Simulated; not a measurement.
# PbF2 (Fluorocronite) (Fm-3m): settings compared

The runs below take PbF2 (Fluorocronite) through band structure, with PBE, LDA, PBEsol.

All numbers are computed with an electronic-structure code; they aren't measurements. Logs are shortened: lines on timing, memory, paths and dates and some standing lists are left out, and cuts for length are marked.

**1. The crystal as given**

Symmetry: Fm-3m, No. 225, cubic system. The conventional cell has a = 5.927 Å, b = 5.927 Å, c = 5.927 Å, α = 90.00°, β = 90.00°, γ = 90.00°. Pb (site symmetry m-3m) is surrounded by 8 F at 2.57 Å. F (site symmetry -43m) is surrounded by 4 Pb at 2.57 Å.

**2. Band structure, PBE, spin-orbit coupling, no magnetisation**

input.yaml

```yaml
crystal:
  lattice:
    - [0.0, 2.96366, 2.96366]
    - [2.96366, 0.0, 2.96366]
    - [2.96366, 2.96366, 0.0]
  atoms:
    - { symbol: Pb, position: [0.0, 0.0, 0.0] }
    - { symbol: F, position: [0.75, 0.75, 0.75] }
    - { symbol: F, position: [0.25, 0.25, 0.25] }
hamiltonian:
  xc: pbe
  pseudopotentials: { kind: paw_fr }
magnetization:
  noncollinear: true
  spin_orbit: true
kpoints:
  mp_grid: { grid: [6, 6, 6] }
  band_path:
    path:
      - [[0.0, 0.0, 0.0], [0.5, 0.0, 0.5], [0.5, 0.25, 0.75], [0.375, 0.375, 0.75], [0.0, 0.0, 0.0], [0.5, 0.5, 0.5], [0.625, 0.25, 0.625], [0.5, 0.25, 0.75], [0.5, 0.5, 0.5], [0.375, 0.375, 0.75]]
      - [[0.625, 0.25, 0.625], [0.5, 0.0, 0.5]]
    npoints: 14
scf:
  occupations: { method: fermi_dirac, width: 0.05 }
  n_extra_bands: 7
output:
  forces: true
  stress: true
  eigenvalues: true
  fatbands: true
```

Potentials or basis: built-in PAW.

Launch:

```bash
$ dft run input.yaml --threads 2 --pin off --max-ram 5632MiB --backend cpu --events-out ev --progress --plain --runs-dir out
```

The program printed:

```text
Warning: RAYON_NUM_THREADS=2 ignored (pool sized by the plan → 2); use --threads N
scf.n_extra_bands = 7 over 28 filled bands (N_el = 28.0): the run solves 35 bands
Engine: dft, x86_64-unknown-linux-gnu
Pseudopotentials: kind: paw_fr
Pseudopotential: Pb, paw_fr, valence charge 14, recommended cutoff 420 eV (normal), Pb.paw#standard-fr
Pseudopotential: F, paw_fr, valence charge 7, recommended cutoff 420 eV (normal), F.paw#standard-fr
Functional definition: PBE
  parameter kappa = 0.804
  parameter beta = 0.06672455060314922
  exchange = pbe_x(kappa = kappa, mu = beta*pi^2/3)
  correlation = pbe_c(beta = beta)
non-collinear run that drives no moment, with spin-orbit: no starting moment large enough to seed its density (crystal.atoms[].spin), no starting occupations that ask for one, no magnetisation constraint and no magnetic field, so the semilocal B_xc is pinned to zero
Crystal: 3 atoms, lattice volume = 52.061 Å³
Basis set: ecut = 420 eV, 965 PW (Γ), exchange–correlation on 60×60×60 points (8 copies of the dense FFT grid, shifted against one another)
Bands: 35, of which v1, the nominal top of the filled ones, is band 28 counted from 1 (27 counted from 0)
Symmetry: 48 space group operations + 48 with time reversal
Magnetic group: BNS 225.117 (UNI 1619), of the structure as read, at distance tolerance 3.7e-5 Å
k-points: 16 of 216
Projection manifold: j_resolved (fully-relativistic pseudo-atomic orbitals)
Non-local potential: Pb, projectors of the file, l = 0: 2, l = 1: 4, l = 2: 4, l = 3: 4
Non-local potential: F, projectors of the file, l = 0: 2, l = 1: 4, l = 2: 2
PAW form: soft (Blöchl's): semilocal exchange-correlation on the pseudo side does not see the compensation charge
PAW one-centre angular grid: Pb, 590 points (default); XC on 96 Gauss nodes
PAW one-centre angular grid: F, 110 points (default); XC on 64 Gauss nodes
Initial density: superposition of atomic densities (chi_scale 0.1, normalization cell, long waves kept (reshape's long-wave potential 0.01 eV rms))
Initial wavefunctions: pseudopotential atomic-orbital guess
Functional: x = pbe(κ = 0.804, μ = 0.2195149727645171), c = pbe(β = 0.06672455060314922)
SCF iter   1: F=—  HF=-13563.758271 eV  |F-HF|=—  |Δ(HF+E_count)|=         —  Δρ=7.43e-2  dr2=2.48e0  dr2_m=0.00e0 (ungated)  ethr=3.10e-3  |M|=0.00e0 ∫|m|=0.00e0 μB  |m|>n=0.0e0 m-floor=0.0e0 τ_xc=0.0e0  β_m=0.30  ⟨swp⟩=11.1  Hψ=3188  notcnv=0  defer=1
preconditioner: auto → none  [insulator: Δε(μ)=3.127 eV  Ē_g=16.802 eV  σ=0.050 eV  W_gap=1.00  n_scr=14 (ndim 8)  ℏωp=27.2 eV  f_vac=0.064  D(μ)=0.00/eV (n_scr^D=0)  ε∞_Penn≈3.6]
SCF iter   2: F=—  HF=-13563.038004 eV  |F-HF|=—  |Δ(HF+E_count)|=   7.20e-1  Δρ=2.31e-2  dr2=3.06e-1  dr2_m=0.00e0 (ungated)  ethr=3.10e-3  |M|=0.00e0 ∫|m|=0.00e0 μB  |m|>n=0.0e0 m-floor=0.0e0 τ_xc=0.0e0  β_m=0.33  ⟨swp⟩=3.0  Hψ=1289  notcnv=0  defer=18
SCF iter   3: F=—  HF=-13562.993530 eV  |F-HF|=—  |Δ(HF+E_count)|=   4.45e-2  Δρ=1.33e-2  dr2=7.07e-2  dr2_m=0.00e0 (ungated)  ethr=1.09e-3  |M|=0.00e0 ∫|m|=0.00e0 μB  |m|>n=0.0e0 m-floor=0.0e0 τ_xc=0.0e0  β_m=0.46  ⟨swp⟩=3.0  Hψ=1228  notcnv=0  defer=18
SCF iter   4: F=—  HF=-13563.018990 eV  |F-HF|=—  |Δ(HF+E_count)|=   2.55e-2  Δρ=5.12e-3  dr2=6.90e-3  dr2_m=0.00e0 (ungated)  ethr=2.53e-4  |M|=0.00e0 ∫|m|=0.00e0 μB  |m|>n=0.0e0 m-floor=0.0e0 τ_xc=0.0e0  β_m=0.65  ⟨swp⟩=3.0  Hψ=1114  notcnv=0  defer=18
SCF iter   5: F=—  HF=-13563.024712 eV  |F-HF|=—  |Δ(HF+E_count)|=   5.72e-3  Δρ=2.39e-4  dr2=2.29e-5  dr2_m=0.00e0 (ungated)  ethr=2.46e-5  |M|=0.00e0 ∫|m|=0.00e0 μB  |m|>n=0.0e0 m-floor=0.0e0 τ_xc=0.0e0  β_m=0.69  ⟨swp⟩=2.0  Hψ=860  notcnv=0  defer=18
SCF iter   6: F=—  HF=-13563.024711 eV  |F-HF|=—  |Δ(HF+E_count)|=   8.50e-7  Δρ=5.51e-5  dr2=8.24e-7  dr2_m=0.00e0 (ungated)  ethr=8.16e-8  |M|=0.00e0 ∫|m|=0.00e0 μB  |m|>n=0.0e0 m-floor=0.0e0 τ_xc=0.0e0  β_m=0.82  ⟨swp⟩=2.0  Hψ=990  notcnv=0  defer=18
SCF iter   7: F=-13563.024711 eV  HF=-13563.024711 eV  |F-HF|=1.77e-8  |Δ(HF+E_count)|=   2.78e-7  Δρ=7.52e-6  dr2=2.60e-8  dr2_m=0.00e0 (ungated)  ethr=3.57e-10  |M|=0.00e0 ∫|m|=0.00e0 μB  |m|>n=0.0e0 m-floor=0.0e0 τ_xc=0.0e0  ⟨swp⟩=12.8  Hψ=2836  notcnv=0
SCF 1 converged in 7 iterations: F = -13563.024711 eV  dr2 = 2.60e-8
NSCF: frozen V_eff on 142 k-points
SCF converged after 7 iterations
Magnetization: |M| = 0.0000 μB,  M = (+0.0000, +0.0000, +0.0000) μB
Absolute magnetization: 0.0000 μB (∫|m|)
  site 0: m = (+0.0000, +0.0000, +0.0000) μB, |m| = 0.0000 μB  (R = 1.06 Å)
  site 1: m = (+0.0000, +0.0000, +0.0000) μB, |m| = 0.0000 μB  (R = 1.06 Å)
  site 2: m = (+0.0000, +0.0000, +0.0000) μB, |m| = 0.0000 μB  (R = 1.06 Å)
Free energy (F): -13563.024711 eV
Harris-Foulkes:  -13563.024711 eV  (|F-HF|=1.77e-8)
Internal energy: -13563.024711 eV  (E = F + TS)
E sigma→0 (E₀):  -13563.024711 eV
Fermi energy:    7.096972 eV
--- Per-component energies (eV) ---
  E_band       = -123.046951
  E_kinetic    = 698.946720
  E_local      = -2252.906193  (includes V_loc(G=0)·N_el)
  E_nonlocal   = 497.462002
  E_hartree    = 865.209643
  E_xc         = -381.849743
  E_vxc        = -338.500103  (∫ρ·V_xc dr)
  E_paw        = -10840.990560  (= ΣΔE_a)
  E_vpaw       = -458.477404  (= ΣTr[D̂ρ^β])
  E_aug_tail   = 0.004112  (compensation charges beyond the density's cutoff)
  E_ewald      = -2148.900692
  E_smearing   = -0.000000  (= −TS)
  E_closure    = 0.000000  (closes the sum)
  Σ components = -13563.024711   (vs F -13563.024711, Δ=0.00e0)
--- Forces (eV/Å), atoms counted from 1 ---
  atom   1  Pb    -0.00000000     0.00000000     0.00000000
  atom   2  F      0.00000000     0.00000000    -0.00000000
  atom   3  F      0.00000000     0.00000000    -0.00000000
  max |Σ_I F_I| component: 2.08e-17 eV/Å
--- Stress (GPa, compression-positive) ---
        2.575464      -0.000000       0.000000
       -0.000000       2.575464       0.000000
        0.000000      -0.000000       2.575464
  P = ⅓ Tr σ = 2.5755 GPa (25.755 kbar)
--- Band table (eV; the first three rows and the last of 16) ---
  k-point 0: bands = ["-16.1189", "-16.1189", "-15.5045", "-15.5045", "-10.8646", "-10.8646", "-10.8646", "-10.8646", "-8.3458", "-8.3458", "-8.2967", "-8.2967", "-8.2967", "-8.2967", "0.4222", "0.4222", "2.5125", "2.5125", "2.5125", "2.5125", "2.5191", "2.5191", "2.8800", "2.8800", "3.0432", "3.0432", "3.0432", "3.0432", "10.0388", "10.0388", "12.4605", "12.4605", "12.4605", "12.4605", "15.6923"]
  k-point 1: bands = ["-16.0676", "-16.0676", "-15.5516", "-15.5516", "-10.8631", "-10.8631", "-10.8389", "-10.8389", "-8.3263", "-8.3263", "-8.2858", "-8.2858", "-8.2758", "-8.2758", "-0.0142", "-0.0142", "2.3103", "2.3103", "2.4394", "2.4394", "2.4732", "2.4732", "2.9139", "2.9139", "2.9911", "2.9911", "3.6544", "3.6544", "9.9695", "9.9695", "11.9228", "11.9228", "12.6845", "12.6845", "17.0933"]
  k-point 2: bands = ["-15.9451", "-15.9451", "-15.6617", "-15.6617", "-10.8602", "-10.8602", "-10.7905", "-10.7905", "-8.3207", "-8.3207", "-8.2636", "-8.2636", "-8.2014", "-8.2014", "-0.6316", "-0.6316", "2.0515", "2.0515", "2.2934", "2.2934", "2.4011", "2.4011", "2.8714", "2.8714", "2.8839", "2.8839", "4.5767", "4.5767", "9.7343", "9.7343", "11.8253", "11.8253", "13.1458", "13.1458", "18.2308"]
  k-point 15: bands = ["-15.8169", "-15.8169", "-15.7641", "-15.7641", "-10.8223", "-10.8223", "-10.7702", "-10.7702", "-8.2694", "-8.2694", "-8.2274", "-8.2274", "-8.1738", "-8.1738", "-1.3511", "-1.3511", "1.2763", "1.2763", "1.8353", "1.8353", "2.8107", "2.8107", "3.3649", "3.3649", "3.4741", "3.4741", "4.9831", "4.9831", "9.7188", "9.7188", "11.8250", "11.8250", "12.7973", "12.7973", "14.8959"]
```

Wall time 6.7 s (2 threads of AMD EPYC 9R45 (Zen 5), shared host); peak memory 0.64 GiB.

Results:

* Free energy: -13563.0247 eV
* Pressure: 2.6 GPa
* Band gap on the k mesh: 4.06 eV, indirect (least direct gap 4.18 eV)
* Band gap along the path: 4.04 eV, indirect (least direct gap 4.18 eV)

Levels at the corners of the path, in eV from the valence-band top:
```
point  band 24  band 25  band 26  band 27  band 28  band 29  band 30  band 31  band 32  band 33
    Γ    -2.14    -1.97    -1.97    -1.97    -1.97     5.02     5.02     7.44     7.44     7.44
    X    -1.60    -1.57    -1.57    -0.14    -0.14     4.04     4.04     7.28     7.28     8.47
    W    -1.66    -1.54    -1.54     0.00     0.00     5.01     5.01     6.55     6.55     7.63
    K    -1.75    -1.61    -1.61    -0.03    -0.03     4.75     4.75     6.67     6.67     8.02
    Γ    -2.14    -1.97    -1.97    -1.97    -1.97     5.02     5.02     7.44     7.44     7.44
    L    -2.19    -2.17    -2.17    -0.04    -0.04     4.62     4.62     6.92     6.92     8.37
    U    -1.75    -1.61    -1.61    -0.03    -0.03     4.75     4.75     6.67     6.67     8.02
    W    -1.66    -1.54    -1.54     0.00     0.00     5.01     5.01     6.55     6.55     7.63
    L    -2.19    -2.17    -2.17    -0.04    -0.04     4.62     4.62     6.92     6.92     8.37
    K    -1.75    -1.61    -1.61    -0.03    -0.03     4.75     4.75     6.67     6.67     8.02
    U    -1.75    -1.61    -1.61    -0.03    -0.03     4.75     4.75     6.67     6.67     8.02
    X    -1.60    -1.57    -1.57    -0.14    -0.14     4.04     4.04     7.28     7.28     8.47
```

Caveat: the pressure holds a Pulay correction of +0.5 GPa for the finite cutoff.

**3. Band structure, LDA**

Edit input.yaml of step 2 so:

```diff
@@ -10,9 +10,6 @@
 hamiltonian:
-  xc: pbe
-  pseudopotentials: { kind: paw_fr }
-magnetization:
-  noncollinear: true
-  spin_orbit: true
+  xc: lda
+  pseudopotentials: { kind: paw }
 kpoints:
-  mp_grid: { grid: [6, 6, 6] }
+  mp_grid: { grid: [8, 8, 8] }
   band_path:
@@ -29,2 +26,2 @@
   eigenvalues: true
-  fatbands: true
+  fatbands: false
```

Potentials or basis: built-in PAW.

Launch:

```bash
$ dft run input.yaml --threads 2 --pin off --max-ram 5632MiB --backend cpu --events-out ev --progress --plain --runs-dir out
```

Run time: 0.81 s. Hardware: 2 threads of AMD EPYC 9R45 (Zen 5), shared host; peak memory 0.47 GiB.

Results (log left out):

- Free energy: -13191.2211 eV
- Pressure: -4.5 GPa
- Band gap on the k mesh: 4.26 eV, indirect (least direct gap 4.42 eV)
- Band gap along the path: 4.26 eV, indirect (least direct gap 4.42 eV)

Levels at the corners of the path, in eV from the valence-band top:
| point | band 12 | band 13 | band 14 | band 15 | band 16 | band 17 |
| --- | --- | --- | --- | --- | --- | --- |
| Γ | -1.97 | -1.97 | -1.97 | 6.61 | 6.61 | 6.61 |
| X | -1.53 | -1.53 | -0.16 | 4.26 | 7.76 | 7.76 |
| W | -1.60 | -1.47 | 0.00 | 5.92 | 5.92 | 7.30 |
| K | -1.69 | -1.54 | -0.03 | 5.18 | 6.51 | 7.75 |
| Γ | -1.97 | -1.97 | -1.97 | 6.61 | 6.61 | 6.61 |
| L | -2.13 | -2.13 | -0.02 | 4.86 | 7.53 | 7.53 |
| U | -1.69 | -1.54 | -0.03 | 5.18 | 6.51 | 7.75 |
| W | -1.60 | -1.47 | 0.00 | 5.92 | 5.92 | 7.30 |
| L | -2.13 | -2.13 | -0.02 | 4.86 | 7.53 | 7.53 |
| K | -1.69 | -1.54 | -0.03 | 5.18 | 6.51 | 7.75 |
| U | -1.69 | -1.54 | -0.03 | 5.18 | 6.51 | 7.75 |
| X | -1.53 | -1.53 | -0.16 | 4.26 | 7.76 | 7.76 |

Caveat: the pressure holds a Pulay correction of +0.7 GPa for the finite cutoff; spin-orbit coupling is left out, which as a rule narrows the gap of such compounds by several tenths of an eV; the PAW data sets come from PBE, with cores solved anew for the run's functional, which leaves a small shift of forces and pressure.

**4. Band structure, LDA, spin-orbit coupling, no magnetisation**

Edit input.yaml of step 3 so:

```diff
@@ -11,5 +11,8 @@
   xc: lda
-  pseudopotentials: { kind: paw }
+  pseudopotentials: { kind: paw_fr }
+magnetization:
+  noncollinear: true
+  spin_orbit: true
 kpoints:
-  mp_grid: { grid: [8, 8, 8] }
+  mp_grid: { grid: [6, 6, 6] }
   band_path:
@@ -26,2 +29,2 @@
   eigenvalues: true
-  fatbands: false
+  fatbands: true
```

Launch:

```bash
$ dft run input.yaml --threads 2 --pin off --max-ram 5632MiB --backend cpu --events-out ev --progress --plain --runs-dir out
```

Wall time 6.7 s (2 threads of AMD EPYC 9R45 (Zen 5), shared host); peak memory 0.63 GiB.

The run converged. Its results:

```yaml
Free_energy: -13227.7313 eV
Pressure: -4.6 GPa
Band_gap_on_the_k_mesh: 3.91 eV, indirect (least direct gap 4.04 eV)
Band_gap_along_the_path: 3.89 eV, indirect (least direct gap 4.04 eV)
```

Levels at the corners of the path, in eV from the valence-band top:
```
point  band 25  band 26  band 27  band 28  band 29  band 30  band 31  band 32
    Γ    -1.95    -1.95    -1.95    -1.95     4.87     4.87     7.27     7.27
    X    -1.54    -1.54    -0.15    -0.15     3.89     3.89     7.15     7.15
    W    -1.50    -1.50     0.00     0.00     4.89     4.89     6.40     6.40
    K    -1.58    -1.58    -0.03    -0.03     4.62     4.62     6.51     6.51
    Γ    -1.95    -1.95    -1.95    -1.95     4.87     4.87     7.27     7.27
    L    -2.15    -2.15    -0.03    -0.03     4.48     4.48     6.77     6.77
    U    -1.58    -1.58    -0.03    -0.03     4.62     4.62     6.51     6.51
    W    -1.50    -1.50     0.00     0.00     4.89     4.89     6.40     6.40
    L    -2.15    -2.15    -0.03    -0.03     4.48     4.48     6.77     6.77
    K    -1.58    -1.58    -0.03    -0.03     4.62     4.62     6.51     6.51
    U    -1.58    -1.58    -0.03    -0.03     4.62     4.62     6.51     6.51
    X    -1.54    -1.54    -0.15    -0.15     3.89     3.89     7.15     7.15
```

Caveat: the pressure holds a Pulay correction of +0.7 GPa for the finite cutoff; the PAW data sets come from PBE, with cores solved anew for the run's functional, which leaves a small shift of forces and pressure.

**5. Band structure, PBEsol**

Edit input.yaml of step 4 so:

```diff
@@ -10,9 +10,6 @@
 hamiltonian:
-  xc: lda
-  pseudopotentials: { kind: paw_fr }
-magnetization:
-  noncollinear: true
-  spin_orbit: true
+  xc: pbesol
+  pseudopotentials: { kind: paw }
 kpoints:
-  mp_grid: { grid: [6, 6, 6] }
+  mp_grid: { grid: [8, 8, 8] }
   band_path:
@@ -29,2 +26,2 @@
   eigenvalues: true
-  fatbands: true
+  fatbands: false
```

Launch:

```bash
$ dft run input.yaml --threads 2 --pin off --max-ram 5632MiB --backend cpu --events-out ev --progress --plain --runs-dir out
```

Wall time 0.85 s (2 threads of AMD EPYC 9R45 (Zen 5), shared host); peak memory 0.47 GiB.

Results (log left out):

| Item | Value |
| --- | --- |
| Free energy | -13357.2345 eV |
| Pressure | -1.1 GPa |
| Band gap on the k mesh | 4.31 eV, indirect (least direct gap 4.46 eV) |
| Band gap along the path | 4.31 eV, indirect (least direct gap 4.46 eV) |

Levels at the corners of the path, in eV from the valence-band top:
```
point  band 10  band 11  band 12  band 13  band 14  band 15  band 16  band 17  band 18  band 19
    Γ    -2.48    -2.48    -1.98    -1.98    -1.98     6.68     6.68     6.68    10.52    14.98
    X    -3.59    -1.56    -1.55    -1.55    -0.15     4.31     7.82     7.82     8.82    14.05
    W    -2.70    -2.70    -1.62    -1.49     0.00     5.97     5.97     7.41    10.04    14.39
    K    -3.35    -2.08    -1.71    -1.56    -0.03     5.22     6.59     7.81     9.70    15.17
    Γ    -2.48    -2.48    -1.98    -1.98    -1.98     6.68     6.68     6.68    10.52    14.98
    L    -2.70    -2.70    -2.15    -2.15    -0.03     4.94     7.58     7.58    13.08    13.61
    U    -3.35    -2.08    -1.71    -1.56    -0.03     5.22     6.59     7.81     9.70    15.17
    W    -2.70    -2.70    -1.62    -1.49     0.00     5.97     5.97     7.41    10.04    14.39
    L    -2.70    -2.70    -2.15    -2.15    -0.03     4.94     7.58     7.58    13.08    13.61
    K    -3.35    -2.08    -1.71    -1.56    -0.03     5.22     6.59     7.81     9.70    15.17
    U    -3.35    -2.08    -1.71    -1.56    -0.03     5.22     6.59     7.81     9.70    15.17
    X    -3.59    -1.56    -1.55    -1.55    -0.15     4.31     7.82     7.82     8.82    14.05
```

Caveat: the pressure holds a Pulay correction of +0.5 GPa for the finite cutoff; spin-orbit coupling is left out, which as a rule narrows the gap of such compounds by several tenths of an eV; the PAW data sets come from PBE, with cores solved anew for the run's functional, which leaves a small shift of forces and pressure. As with any semilocal functional, this PBEsol gap is likely too small.

**6. Overview**

| level | spin | k mesh | gap on the mesh (eV) | pressure (GPa) |
| --- | --- | --- | --- | --- |
| PBE | SOC, no magnetisation | 6 × 6 × 6 | 4.06 | 2.6 |
| LDA | off | 8 × 8 × 8 | 4.26 | -4.5 |
| LDA | SOC, no magnetisation | 6 × 6 × 6 | 3.91 | -4.6 |
| PBEsol | off | 8 × 8 × 8 | 4.31 | -1.1 |

Alike in all rows: task band structure; potentials or basis built-in PAW; cell as given; cutoff (eV) 420; smearing fermi-dirac 0.05 eV.

The pressure there spans -4.6 GPa (LDA) to 2.6 GPa (PBE); a positive pressure means that this level wants a larger cell, a negative one a smaller.

Caveats: the PAW data sets come from PBE, with cores solved anew for the run's functional, which leaves a small shift of forces and pressure (some runs); spin-orbit coupling is left out, which as a rule narrows the gap of such compounds by several tenths of an eV (some runs).

Total energies depend on the potentials used, so only differences within one code and one set of settings carry meaning.
